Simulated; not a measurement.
**Na7SbO6: do energies and stresses tell the same story?**

These are results of an electronic-structure code, DFT PBE, scalar-relativistic, plane waves, PAW, not measurements.

Cutoff 420 eV; k points 6×6×6 on the computed 14-atom cell (Γ-centred); Gaussian smearing, width 0.02 eV; no spin polarisation.

Relaxed cell: R3, a = 6.512 Å, b = 6.512 Å, c = 15.525 Å, α = 90.00°, β = 90.00°, γ = 120.00°, 14 atoms in the primitive cell. Whether it is the stable form of this composition wasn't checked.

Energies at zero smearing and pressures from the stress tensor, at volumes with shape and atoms relaxed:
| V (Å³/atom) | E − E(first) (meV/atom) | P (GPa) |
| --- | --- | --- |
| 11.945 | 0.00 | 10.37 |
| 12.352 | -22.06 | 7.07 |
| 12.759 | -36.40 | 4.29 |
| 13.166 | -44.27 | 1.96 |
| 13.574 | -46.68 | 0.01 |
| 13.981 | -44.62 | -1.59 |
| 14.388 | -38.89 | -2.87 |
| 14.931 | -26.99 | -4.01 |

Q: Check P = −dE/dV between neighbouring volumes, and get the bulk modulus from the pressures alone.

A: With 1 eV/Å³ = 160.2 GPa:
```tsv
middle V (Å³/atom)	−ΔE/ΔV (GPa)	mean P (GPa)
12.148	8.680	8.724
12.556	5.642	5.684
12.963	3.094	3.125
13.370	0.952	0.983
13.777	-0.814	-0.791
14.184	-2.253	-2.231
14.660	-3.511	-3.441
```

The two differ by 0.07 GPa at most. The mean of two end pressures misses the average over a step by about ΔV² P″/12, up to 0.05 GPa here; with that taken off 0.02 GPa remains. Around V = 13.574 Å³/atom, the two neighbours give B = −V ΔP/ΔV = 13.574 × 3.55 / 0.814 = 59.1 GPa, against B0 = 57.6 GPa from the Birch–Murnaghan fit of the energies.

Cost: 9 runs of about 23 core-minutes in all, on Intel Xeon 6975P-C (Granite Rapids) (shared hosts).